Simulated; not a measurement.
# BaCo2As2: one candidate structure, part 2 of 2

Where does BaCo2As2 go from the start given, structure listed in a database for this formula (I4/mmm, No. 139)?

DFT PBE, scalar-relativistic, plane waves, PAW.

### Step 4. Full relaxation

The input, input.yaml:

```yaml
crystal:
  lattice:
    - [-1.9928454279, 1.9928454279, 6.2483572731]
    - [1.9928454279, -1.9928454279, 6.2483572731]
    - [1.9928454279, 1.9928454279, -6.2483572731]
  atoms:
    - { symbol: Ba, position: [0.0, 0.0, 0.0] }
    - { symbol: Co, position: [0.75, 0.25, 0.5], spin: 0.57 }
    - { symbol: Co, position: [0.25, 0.75, 0.5], spin: 0.57 }
    - { symbol: As, position: [0.6536234412, 0.6536234412, 0.0] }
    - { symbol: As, position: [0.3463765588, 0.3463765588, 0.0] }
basis:
  ecutwfc: 420
kpoints:
  mp_grid: { grid: [14, 14, 14] }
hamiltonian:
  xc: pbe
scf:
  occupations: { method: gaussian, width: 0.1 }
output:
  forces: true
  stress: true
  eigenvalues: true
  populations: true
magnetization:
  spin_polarized: true
relax:
  adjacent_minimum: "off"
  f_tol: 0.01
  max_steps: 80
  cell: { stress_tol: 0.05 }
```

Started as:

```bash
$ dft run input.yaml --threads 1 --pin off --max-ram 2560MiB --backend cpu --events-out ev --progress --plain --runs-dir out
```

Output:

```text
Warning: RAYON_NUM_THREADS=1 ignored (pool sized by the plan → 1); use --threads N
basis.fft_grid_basis auto: the FFT boxes are laid along the combinations [[1, 0, 1], [0, 1, 1], [0, 0, 1]] of the cell's own vectors, 3.986, 3.986 and 6.855 Å long. The dense box has 27×27×48 points. Along the cell's own vectors, as sized, it would have 48×48×48, 3.16 times as many. Of the 16 symmetry operations that the crystal satisfies within crystal.symmetry.tolerance (time reversal apart; of a slab, those that keep its plane) the dense box along the cell's own vectors carries 16, and the one as laid loses 12 of those. basis.fft_grid_basis: typed keeps the cell's own vectors: state it where this run's energies or levels are differenced outside the engine with another run's, or held beside a run that keeps those vectors.
Engine: dft, aarch64-unknown-linux-gnu
Pseudopotentials: kind: paw
Pseudopotential: Ba, paw, valence charge 10, recommended cutoff 420 eV (normal), Ba.paw
Pseudopotential: Co, paw, valence charge 17, recommended cutoff 420 eV (normal), Co.paw
Pseudopotential: As, paw, valence charge 15, recommended cutoff 420 eV (normal), As.paw
Functional definition: PBE
  parameter kappa = 0.804
  parameter beta = 0.06672455060314922
  exchange = pbe_x(kappa = kappa, mu = beta*pi^2/3)
  correlation = pbe_c(beta = beta)
Crystal: 5 atoms, lattice volume = 99.260 Å³
Basis set: ecut = 420 eV, 1953 PW (Γ), FFT grids on a1+a3, a2+a3, a3, exchange–correlation on 54×54×96 points (8 copies of the dense FFT grid, shifted against one another)
Bands: 46, of which v1, the nominal top of the filled ones, is band 37 counted from 1 (36 counted from 0)
Symmetry: 16 space group operations
Space group: I4/mmm (ITA 139), of the structure as read, at distance tolerance 4.6e-5 Å
Magnetic group: BNS 139.531 (UNI 1191), of the structure as read, at distance tolerance 4.6e-5 Å
k-points: 244 of 2744
Non-local potential: Ba, projectors of the file, l = 0: 3, l = 1: 2, l = 2: 2, l = 3: 2
Non-local potential: Co, projectors of the file, l = 0: 3, l = 1: 2, l = 2: 3, l = 3: 1
Non-local potential: As, projectors of the file, l = 0: 2, l = 1: 2, l = 2: 3, l = 3: 1
PAW form: soft (Blöchl's): semilocal exchange-correlation on the pseudo side does not see the compensation charge
PAW one-centre angular grid: Ba, 194 points (default); XC on 64 Gauss nodes
PAW one-centre angular grid: Co, 590 points (default); XC on 64 Gauss nodes
PAW one-centre angular grid: As, 590 points (default); XC on 64 Gauss nodes
Initial density: superposition of atomic densities (chi_scale 0.1, normalization cell, long waves kept (reshape's long-wave potential 0.02 eV rms))
Starting moments: Σ|m| = 1.14 μB on 2 of 5 sites
Initial wavefunctions: pseudopotential atomic-orbital guess
Functional: x = pbe(κ = 0.804, μ = 0.2195149727645171), c = pbe(β = 0.06672455060314922)
SCF iter   1: F=—  HF=-25915.815042 eV  |F-HF|=—  |Δ(HF+E_count)|=         —  Δρ=2.77e-2 (↑2.77e-2 ↓2.67e-2)  dr2=6.60e0  dr2_m=5.87e-3  M=0.970 μB ∫|m|=1.115 μB  β_m=0.30  ethr=3.10e-3  ⟨swp⟩=9.2  Hψ=108936  notcnv=0  defer=109
Mixer restart at iter 1: flushing history
preconditioner: auto → Kerker (q_TF=auto, 2.598 Å⁻¹)  [metal: Δε(μ)=0.002 eV  Ē_g=7.882 eV  σ=0.100 eV  W_gap=0.01  n_scr=32 (ndim 8)  ℏωp=22.4 eV  f_vac=0.000  D(μ)=6.22/eV (n_scr^D=62)]
spin=Collinear: Kerker preconditioning applied to the charge; magnetization (m = ρ↑ − ρ↓) channel mixes plain (no charge-response kernel on spin).
SCF iter   2: F=—  HF=-25915.220056 eV  |F-HF|=—  |Δ(HF+E_count)|=   5.95e-1  Δρ=1.83e-2 (↑1.79e-2 ↓1.83e-2)  dr2=2.58e0  dr2_m=1.41e-2  M=1.044 μB ∫|m|=1.162 μB  β_m=0.41  ethr=3.10e-3  ⟨swp⟩=2.8  Hψ=29983  notcnv=0  defer=1474
SCF iter   3: F=—  HF=-25916.588447 eV  |F-HF|=—  |Δ(HF+E_count)|=    1.37e0  Δρ=1.12e-2 (↑1.02e-2 ↓1.12e-2)  dr2=6.98e-1  dr2_m=1.18e-2  M=1.065 μB ∫|m|=1.173 μB  β_m=0.54  ethr=3.10e-3  ⟨swp⟩=2.8  Hψ=32132  notcnv=0  defer=1474
SCF iter   4: F=—  HF=-25917.228056 eV  |F-HF|=—  |Δ(HF+E_count)|=   6.40e-1  Δρ=1.01e-2 (↑1.01e-2 ↓9.43e-3)  dr2=5.40e-1  dr2_m=2.29e-3  M=1.065 μB ∫|m|=1.163 μB  β_m=0.64  ethr=9.43e-4  ⟨swp⟩=3.1  Hψ=40910  notcnv=0  defer=1461
SCF iter   5: F=—  HF=-25917.196224 eV  |F-HF|=—  |Δ(HF+E_count)|=   3.18e-2  Δρ=5.28e-3 (↑5.28e-3 ↓4.70e-3)  dr2=6.53e-2  dr2_m=1.08e-4  M=1.042 μB ∫|m|=1.146 μB  β_m=0.65  ethr=7.30e-4  ⟨swp⟩=3.0  Hψ=35278  notcnv=0  defer=1461
SCF iter   6: F=—  HF=-25917.231477 eV  |F-HF|=—  |Δ(HF+E_count)|=         —  Δρ=3.33e-3 (↑3.33e-3 ↓2.70e-3)  dr2=2.00e-2  dr2_m=1.35e-4  M=1.033 μB ∫|m|=1.140 μB  β_m=0.65  ethr=8.82e-5  ⟨swp⟩=2.6  Hψ=46840  notcnv=0  defer=1446
Mixer restart at iter 6: flushing history
SCF iter   7: F=—  HF=-25917.235522 eV  |F-HF|=—  |Δ(HF+E_count)|=   4.04e-3  Δρ=1.16e-3 (↑1.16e-3 ↓1.08e-3)  dr2=6.71e-3  dr2_m=7.89e-6  M=1.037 μB ∫|m|=1.143 μB  β_m=0.61  ethr=2.70e-5  ⟨swp⟩=2.0  Hψ=42918  notcnv=0  defer=1448
SCF iter   8: F=—  HF=-25917.233745 eV  |F-HF|=—  |Δ(HF+E_count)|=   1.78e-3  Δρ=1.68e-3 (↑1.68e-3 ↓1.36e-3)  dr2=5.64e-3  dr2_m=3.00e-5  M=1.031 μB ∫|m|=1.139 μB  β_m=0.62  ethr=9.07e-6  ⟨swp⟩=2.0  Hψ=42125  notcnv=0  defer=1447
SCF iter   9: F=—  HF=-25917.233904 eV  |F-HF|=—  |Δ(HF+E_count)|=   1.59e-4  Δρ=3.34e-4 (↑3.17e-4 ↓3.34e-4)  dr2=3.62e-4  dr2_m=2.48e-7  M=1.032 μB ∫|m|=1.140 μB  β_m=0.81  ethr=7.63e-6  ⟨swp⟩=2.0  Hψ=40286  notcnv=0  defer=1448
SCF iter  10: F=—  HF=-25917.233964 eV  |F-HF|=—  |Δ(HF+E_count)|=   5.94e-5  Δρ=2.60e-4 (↑2.59e-4 ↓2.60e-4)  dr2=3.10e-4  dr2_m=5.22e-9  M=1.032 μB ∫|m|=1.140 μB  β_m=0.83  ethr=4.89e-7  ⟨swp⟩=2.4  Hψ=38934  notcnv=0  defer=1449
SCF iter  11: F=—  HF=-25917.233941 eV  |F-HF|=—  |Δ(HF+E_count)|=   2.26e-5  Δρ=9.83e-5 (↑8.40e-5 ↓9.83e-5)  dr2=5.26e-5  dr2_m=5.95e-8  M=1.031 μB ∫|m|=1.139 μB  β_m=0.73  ethr=4.19e-7  ⟨swp⟩=2.6  Hψ=36489  notcnv=0  defer=1449
SCF iter  12: F=—  HF=-25917.233928 eV  |F-HF|=—  |Δ(HF+E_count)|=   1.26e-5  Δρ=2.10e-5 (↑2.10e-5 ↓1.94e-5)  dr2=2.34e-6  dr2_m=4.32e-8  M=1.030 μB ∫|m|=1.139 μB  β_m=0.86  ethr=7.11e-8  ⟨swp⟩=2.0  Hψ=36504  notcnv=0  defer=1449
SCF iter  13: F=—  HF=-25917.233929 eV  |F-HF|=—  |Δ(HF+E_count)|=   2.66e-7  Δρ=3.19e-5 (↑3.19e-5 ↓2.63e-5)  dr2=2.03e-6  dr2_m=8.45e-9  M=1.030 μB ∫|m|=1.139 μB  β_m=0.93  ethr=3.16e-9  ⟨swp⟩=2.0  Hψ=38849  notcnv=0  defer=1449
SCF iter  14: F=—  HF=-25917.233928 eV  |F-HF|=—  |Δ(HF+E_count)|=   1.76e-7  Δρ=9.21e-6 (↑9.21e-6 ↓8.25e-6)  dr2=3.18e-7  dr2_m=4.61e-10  M=1.030 μB ∫|m|=1.139 μB  β_m=0.97  ethr=2.74e-9  ⟨swp⟩=2.0  Hψ=28747  notcnv=0  defer=1449
SCF iter  15: F=—  HF=-25917.233928 eV  |F-HF|=—  |Δ(HF+E_count)|=   3.57e-9  Δρ=2.30e-6 (↑2.30e-6 ↓1.85e-6)  dr2=1.59e-8  dr2_m=5.95e-11  M=1.030 μB ∫|m|=1.139 μB  β_m=0.98  ethr=4.29e-10  ⟨swp⟩=2.0  Hψ=29863  notcnv=0  defer=1449
SCF iter  16: F=-25917.233928 eV  HF=-25917.233928 eV  |F-HF|=3.13e-9  |Δ(HF+E_count)|=  7.75e-10  Δρ=9.94e-7 (↑9.56e-7 ↓9.94e-7)  dr2=3.41e-9  dr2_m=5.56e-13  M=1.030 μB ∫|m|=1.139 μB  ethr=2.14e-11  ⟨swp⟩=11.5  Hψ=101855  notcnv=0
SCF 1 converged in 16 iterations: F = -25917.233928 eV  dr2 = 3.41e-9
relax step   1: F+E_penalty+E_count = -25917.23392845 eV  Δ(F+E_penalty+E_count) = +0.000e0 eV  max|allowed force component| = 4.086e-2 eV/Å  Δτ_max = 0.0000 Å  P = +0.009 GPa  Ω = 99.260 Å³  (16 SCF iters, dr2 threshold 1.00e-7 eV, accepted)
[... 17 lines left out ...]
relax step   2: F+E_penalty+E_count = -25917.23482350 eV  Δ(F+E_penalty+E_count) = -8.951e-4 eV  max|allowed force component| = 1.638e-2 eV/Å  Δτ_max = 0.0031 Å  P = +0.001 GPa  Ω = 99.188 Å³  energy of the carried Pulay correction = +1.982e-5 eV  (8 SCF iters, dr2 threshold 2.34e-7 eV, accepted)
[... 14 lines left out ...]
relax step   3: F+E_penalty+E_count = -25917.23533345 eV  Δ(F+E_penalty+E_count) = -5.099e-4 eV  max|allowed force component| = 4.909e-3 eV/Å  Δτ_max = 0.0014 Å  P = -0.094 GPa  Ω = 99.279 Å³  energy of the carried Pulay correction = -5.229e-6 eV  (8 SCF iters, dr2 threshold 1.01e-7 eV, accepted)
[... 12 lines left out ...]
relax step   4: F+E_penalty+E_count = -25917.23543620 eV  Δ(F+E_penalty+E_count) = -1.027e-4 eV  max|allowed force component| = 8.826e-3 eV/Å  Δτ_max = 0.0026 Å  P = +0.019 GPa  Ω = 99.070 Å³  energy of the carried Pulay correction = +5.220e-5 eV  (7 SCF iters, dr2 threshold 3.61e-8 eV, accepted)
[... 14 lines left out ...]
relax step   5: F+E_penalty+E_count = -25917.23541419 eV  Δ(F+E_penalty+E_count) = +2.200e-5 eV  max|allowed force component| = 8.844e-3 eV/Å  Δτ_max = 0.0000 Å  P = +0.020 GPa  Ω = 99.070 Å³  stress off target by 2.84e-2 GPa  SCF on the basis re-selected at this cell (its energy is not comparable with the rows above)  (9 SCF iters)
basis re-selected at this cell: Δ(F+E_penalty+E_count) = +2.200e-5 eV, ΔP = +0.001 GPa vs the last step (what re-selecting the basis moved, of the pressure what is left beyond the Pulay correction that the steps carried, after the strain that the cell walked since its last selection, with what the two solves' SCF thresholds leave and, on support functions, any second-order correction that the steps lacked; it is no measure of the basis error at this ecutwfc). This SCF's stress stands 2.84e-2 GPa from its target on what of the cell is left free (relax.cell.stress_tol is 5.00e-2 GPa) and its largest allowed force component is 8.84e-3 eV/Å (relax.f_tol is 1.00e-2 eV/Å): within both
SCF converged after 9 iterations
Magnetization: 0.9700 μB (37.4850 up, 36.5150 down)
Absolute magnetization: 1.0766 μB (∫|ρ↑−ρ↓|, with the PAW one-centre terms)
Spin contamination: 0.0267 ħ² per cell (⟨S²⟩ above its minimum at these occupations)
Per-site moments (μB) at R_I (Å): [(0.015705494809462428, 1.4038006202714524), (0.47038983209834295, 0.9606548448628296), (0.4703898320983426, 0.9606548448628296), (-0.0014435581226158122, 0.9606548448628296), (-0.0014435581226161242, 0.9606548448628296)]
Free energy (F): -25917.235414 eV
Harris-Foulkes:  -25917.235414 eV  (|F-HF|=1.09e-11)
Internal energy: -25917.217737 eV  (E = F + TS)
E sigma→0 (E₀):  -25917.226576 eV
Entropy (-TS):   -0.017677 eV (-3.535 meV/atom)
Fermi energy:    12.771551 eV
--- Per-component energies (eV) ---
  E_band       = -1087.160046
  E_kinetic    = 1287.566939
  E_local      = -13808.966683  (includes V_loc(G=0)·N_el)
  E_nonlocal   = -365.239222
  E_hartree    = 6534.523998
  E_xc         = -645.884400
  E_vxc        = -706.609288  (∫ρ·V_xc dr)
  E_paw        = -11934.488978  (= ΣΔE_a)
  E_vpaw       = -562.960494  (= ΣTr[D̂ρ^β])
  E_aug_tail   = 0.000213  (compensation charges beyond the density's cutoff)
  E_ewald      = -6984.729605
  E_smearing   = -0.017677  (= −TS)
  E_closure    = -0.000000  (closes the sum)
  Σ components = -25917.235414   (vs F -25917.235414, Δ=0.00e0)
--- Forces (eV/Å), atoms counted from 1 ---
  atom   1  Ba     0.00000000     0.00000000     0.00000000
  atom   2  Co     0.00000000     0.00000000     0.00000000
  atom   3  Co     0.00000000     0.00000000     0.00000000
  atom   4  As     0.00000000     0.00000000     0.00884428
  atom   5  As     0.00000000     0.00000000    -0.00884428
  max |Σ_I F_I| component: 6.94e-18 eV/Å
--- Stress (GPa, compression-positive) ---
        0.016062       0.000000       0.000000
        0.000000       0.016062      -0.000000
        0.000000       0.000000       0.028401
  P = ⅓ Tr σ = 0.0202 GPa (0.202 kbar)
--- Band table (eV; the first three rows and the last of 488) ---
  k-point 0 ↑: bands = ["-82.2713", "-82.2635", "-45.7020", "-45.7020", "-45.6570", "-45.6570", "-45.3841", "-45.3745", "-22.7989", "-22.7989", "-22.7976", "-22.7976", "-22.7950", "-22.7930", "-22.7869", "-22.7865", "-22.7807", "-22.7788", "-15.3197", "-0.8547", "-0.3171", "-0.3171", "0.1991", "2.2580", "7.5292", "9.0333", "9.2378", "9.2378", "9.7485", "9.7524", "9.7524", "11.3348", "11.3662", "11.7828", "12.0241", "12.0241", "12.0922", "13.0175", "14.8936", "14.8936", "15.2236", "15.7609", "16.4424", "16.4594", "17.0402", "17.7951"]
[... 3 lines left out ...]
--- Relaxed structure (4 steps of the walk, 4 accepted, 1 SCFs on fresh bases) ---
  F+E_penalty+E_count = -25917.23541419 eV   max|allowed force component| = 8.844e-3 eV/Å   (the final SCF, on the basis selected at the relaxed cell)
  cell:  # Å, volume = 99.0702 Å³
    - [-1.9827112481837572, 1.9827112481837572, 6.300340356754538]
    - [1.9827112481837572, -1.9827112481837572, 6.300340356754538]
    - [1.9827112481837572, 1.9827112481837572, -6.300340356754538]
  atoms:
    - { symbol: Ba, position: [3.1233231794789423e-20, 3.1233231794789453e-20, 4.718858108572879e-36] }
    - { symbol: Co, position: [0.7500000000000001, 0.24999999999999994, 0.5000000000000001] }
    - { symbol: Co, position: [0.24999999999999994, 0.7500000000000001, 0.5000000000000001] }
    - { symbol: As, position: [0.6530483248742759, 0.6530483248742759, 1.4233749446707936e-34] }
    - { symbol: As, position: [0.34695167512572395, 0.34695167512572395, 4.581359841817543e-35] }
--- Löwdin populations: 5 sites ---
  site symbol       q [e]    m [muB]
     0     Ba      8.3574     0.0074
     1     Co     16.6163     0.4656
     2     Co     16.6163     0.4656
     3     As     15.7422     0.0208
     4     As     15.7422     0.0208
  spilling = 0.012507 (of n_electrons = 74.000000)
```

Wall time 19 min (1 thread of Arm Neoverse V1, shared host); peak memory 1.5 GiB.

The steps of the relaxation:

```csv
step,energy from step 1 (eV/cell),largest force component (eV/Å),pressure (GPa),volume (Å³)
1,0.0000,0.0409,0.01,99.26
2,-0.0009,0.0164,0.00,99.19
3,-0.0014,0.0049,-0.09,99.28
4,-0.0015,0.0088,0.02,99.07
5,-0.0015,0.0088,0.02,99.07
```

Step 1 is the start. Step 5 repeats the geometry before it on a plane-wave basis chosen anew for that cell, so its energy need not be comparable with the rows above.

Lengths and angles in the start's conventional setting:

|  | before | after | change |
| --- | --- | --- | --- |
| a (Å) | 3.986 | 3.965 | -0.5 % |
| b (Å) | 3.986 | 3.965 | -0.5 % |
| c (Å) | 12.497 | 12.601 | +0.8 % |
| volume (Å³/atom) | 19.85 | 19.81 | -0.2 % |
| shortest distance (Å) | 2.329 | 2.329 | 0.0 % |
| space group (0.01 Å) | I4/mmm | I4/mmm | same |

The run keeps the 16 symmetry operations of the start, so it could not have lowered the symmetry.

Site by site:

| atom | moment in the atom's sphere (μB) | Löwdin electrons |
| --- | --- | --- |
| Ba1 | 0.02 | 8.36 |
| Co2 | 0.47 | 16.62 |
| Co3 | 0.47 | 16.62 |
| As4 | 0.00 | 15.74 |
| As5 | 0.00 | 15.74 |

The Löwdin counts miss 0.93 of the 74 electrons, which the atomic orbitals do not span, so they are no charges.

### Step 5. Results

This closing draws on all 2 parts. Changes of volume or cell count from the first structure of part 1.

Formation energies count from the elements, computed with the same settings in runs not shown here.

| quantity | value |
| --- | --- |
| cell (conventional) | a = 3.965 Å, b = 3.965 Å, c = 12.601 Å, α = 90.00°, β = 90.00°, γ = 90.00° |
| space group | I4/mmm (No. 139) |
| volume | 19.81 Å³/atom |
| gap on the mesh | none (metal) |
| formation energy from the elements | -0.622 eV/atom |
| largest moment | 0.47 μB |

In words: The space group stayed I4/mmm, and from the first guess the volume went from 19.85 to 19.81 Å³/atom. With -0.62 eV/atom it lies under the elements, which doesn't yet make it stable against other compounds of them.
